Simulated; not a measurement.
# NaBi: properties at the relaxed cell

The task here is to estimate one member of a computed series from the others.

Computed with an electronic-structure code (DFT PBE, scalar-relativistic, plane waves, PAW, unless a step's input says otherwise).

1 further run of the same task is left out (set aside as unsound or not needed).

### The starting structure

It takes space group P4/mmm (No. 123, tetragonal). Conventional cell: a = 3.424 Å, b = 3.424 Å, c = 4.955 Å, α = 90.00°, β = 90.00°, γ = 90.00°. Around Na (site symmetry 4/mmm) lie 4 Na at 3.42 Å and 8 Bi at 3.46 Å. Around Bi (site symmetry 4/mmm) lie 4 Bi at 3.42 Å and 8 Na at 3.46 Å.

As a file:

```
CELL_PARAMETERS angstrom
3.42376 0.00000 0.00000
0.00000 3.42376 0.00000
0.00000 0.00000 4.95470
ATOMIC_POSITIONS crystal
Na 0.50000 0.50000 0.50000
Bi 0.00000 0.00000 0.00000
```

It goes back to an entry of the Materials Project, which need not be the stable form.

This cell was relaxed beforehand with the same method: volume 29.04 Å³/atom, gap on the mesh none (metal).

Set-up of the first run:

Contents of input.yaml:

```yaml
crystal:
  lattice:
    - [3.4237626164, 0.0, 0.0]
    - [0.0, 3.4237626164, 0.0]
    - [0.0, 0.0, 4.9547018281]
  atoms:
    - { symbol: Na, position: [0.5, 0.5, 0.5] }
    - { symbol: Bi, position: [0.0, 0.0, 0.0] }
basis:
  ecutwfc: 420
kpoints:
  mp_grid: { grid: [12, 12, 10] }
  band_path:
    path:
      - [[0.0, 0.0, 0.0], [0.0, 0.5, 0.0], [0.5, 0.5, 0.0], [0.0, 0.0, 0.0], [0.0, 0.0, 0.5], [0.0, 0.5, 0.5], [0.5, 0.5, 0.5], [0.0, 0.0, 0.5]]
      - [[0.0, 0.5, 0.0], [0.0, 0.5, 0.5]]
      - [[0.5, 0.5, 0.0], [0.5, 0.5, 0.5]]
    npoints: 14
hamiltonian:
  xc: pbe
scf:
  occupations: { method: gaussian, width: 0.1 }
  n_extra_bands: 6
output:
  forces: true
  stress: true
  eigenvalues: true
  populations: true
  dos: { projected: true, de: 0.02, nscf_kmesh: { grid: [18, 18, 15] } }
  bader: true
  write_density: true
  write_potential: true
  elf: true
  volumetric_format: npy
```

Launch:

```
dft run input.yaml --threads 1 --pin off --max-ram 2560MiB --backend cpu --events-out ev --progress --plain --runs-dir out
```

Steps of the session up to this table: Bands, states and charges; The cell as listed, for comparison; Volume × 0.97; Volume × 1.03; The cell scaled to 0.94 of its volume; Volume × 1.06; Volume × 0.91; The cell scaled to 1.10 of its volume; Volume × 0.88.

One of the session's tables, all rows but one given; the rest of the session is left out.

It belongs to the step «Energy against volume». 

```
volume (Å³/atom)  energy above the lowest point (meV/atom)  pressure (GPa)
          25.555                                      47.1            4.90
          26.426                                      24.9            3.36
          27.297                                      10.3            2.05
          28.169                                         ?               ?
          29.040                                       0.0           -0.01
          29.911                                       2.4           -0.82
          30.782                                       8.7           -1.50
          31.944                                      22.5           -2.26
```

Estimate the missing values for volume (Å³/atom) = 28.169.

Worked estimate for «energy above the lowest point (meV/atom)». A straight line through the neighbours (27.297, 10.3) and (29.040, 0.0) gives 10.3 + (0.0 − 10.3) × (28.169 − 27.297) / (29.040 − 27.297) = 5.1; a parabola fitted to 4 rows on both sides gives 2.3.

**Answer.** energy above the lowest point (meV/atom): 2.4; pressure (GPa): 0.94. In «energy above the lowest point (meV/atom)» the line misses by +2.7 and the parabola by -0.1.

Wall times with 2 atoms in the input, where recorded: PBE single point (2 runs), 18 to 61 s each; PBE fixed-volume relaxation (7 runs), 44 to 52 s each; PBE cell relaxation, 89 s. They ran on one thread of Arm Neoverse N1. Each time covers all that its run computed. The hosts were shared with other jobs. The program was a development build.
